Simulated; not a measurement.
**BiSBr, one structure, two calculations**

Cell: a structure deposited in the COD, ions relaxed with PBE at fixed cell.

Space group Pnma (No. 62); a = 8.0200, b = 4.0100, c = 9.7000 Å.

```
site  Wyckoff  site symmetry       x       y       z
  Bi       4c            .m.  0.1474  0.2500  0.8689
   S       4c            .m.  0.8313  0.2500  0.9434
  Br       4c            .m.  0.5097  0.2500  0.1711
```

One atom of each set is listed.

First run. Method: Kohn–Sham DFT, PBE, plane waves and PAW, scalar-relativistic, 420 eV cutoff, Γ-centred 4×7×3 k-points, Fermi–Dirac smearing 0.02 eV.

```tsv
site	V_zz (10²¹ V/m²)	η
Bi	-25.0	0.45
S	-3.89	0.62
Br	-16.48	0.53
```

Second run. The same atoms and settings, except that the functional is r2SCAN and the cutoff is 500 eV.

Question: What does the second run give?

Answer: 

```json
{"site": "Bi", "V_zz": "-28.2", "η": "0.43", "change of V_zz": "-3.13"}
{"site": "S", "V_zz": "-4.16", "η": "0.58", "change of V_zz": "-0.27"}
{"site": "Br", "V_zz": "-16.10", "η": "0.53", "change of V_zz": "+0.38"}
```

The largest change of V_zz is on Bi, from -25.0 to -28.2. In per cent, |V_zz| changes by +13 on Bi, +7 on S, -2 on Br (all sites that start above 0.5).

Spin–orbit coupling is left out, which by the program's warning shifts gradients at and beside Bi by some per cent, and by up to a factor of two.

Of two timed runs behind this (inputs of 12 atoms), the shorter took 84 s of wall time and the longer 3 min, on one thread of Arm Neoverse V1. Launch command: `dft run input.yaml --threads 1 --pin off --max-ram 2560MiB --backend cpu --events-out ev --progress --plain --runs-dir out`. The hosts were shared with other jobs. The program was a development build.
